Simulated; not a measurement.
## How much do the gradients of SrH4N2 depend on the method?

Cell: a COD entry whose atoms were relaxed with PBE, the cell held.

Space group I4_1/amd:1 (No. 141); a = 5.4510, c = 10.9100 Å.

```
site  Wyckoff  site symmetry       x       y       z
  Sr       4a           -4m2  0.0000  0.0000  0.0000
   H      16h            .m.  0.0000  0.1484  0.7028
   N       8e           2mm.  0.0000  0.0000  0.2388
```

One atom of each set is listed; the run and its k-mesh use a cell of 14 atoms with edges of 6.68, 6.68, 6.68 Å.

First run. The numbers come from a DFT calculation (PBE, plane waves and PAW, scalar-relativistic, 420 eV cutoff, Γ-centred 7×7×7 k-points, Fermi–Dirac smearing 0.02 eV).

| site | V_zz (10²¹ V/m²) | η |
| --- | --- | --- |
| Sr | -4.07 | 0.00 |
| H | 3.68 | 0.09 |
| N | -7.40 | 0.81 |

Second run. The same atoms and settings, except that the functional is PBEsol.

**Question.** Given the first result, estimate the second.

**Answer.** 

```json
{"site": "Sr", "V_zz": "-4.12", "η": "0.00", "change of V_zz": "-0.05"}
{"site": "H", "V_zz": "3.71", "η": "0.09", "change of V_zz": "+0.03"}
{"site": "N", "V_zz": "-7.01", "η": "0.82", "change of V_zz": "+0.39"}
```

The largest change of V_zz is on N, from -7.40 to -7.01. In per cent, |V_zz| changes by +1 on Sr, +1 on H, -5 on N (all sites that start above 0.5).

Without spin–orbit coupling (the program notes it for Sr) the gradients can shift by some per cent, and by up to a factor of two, as the program warns.

Time and hardware: of two timed runs behind this (inputs of 14 atoms), the shorter needed 18 s of wall time and the longer 60 s, on one thread of Arm Neoverse V2. Launch command: `dft run input.yaml --threads 1 --pin off --max-ram 2560MiB --backend cpu --events-out ev --progress --plain --runs-dir out`. The hosts were shared, so the times are rough. The program was a development build.
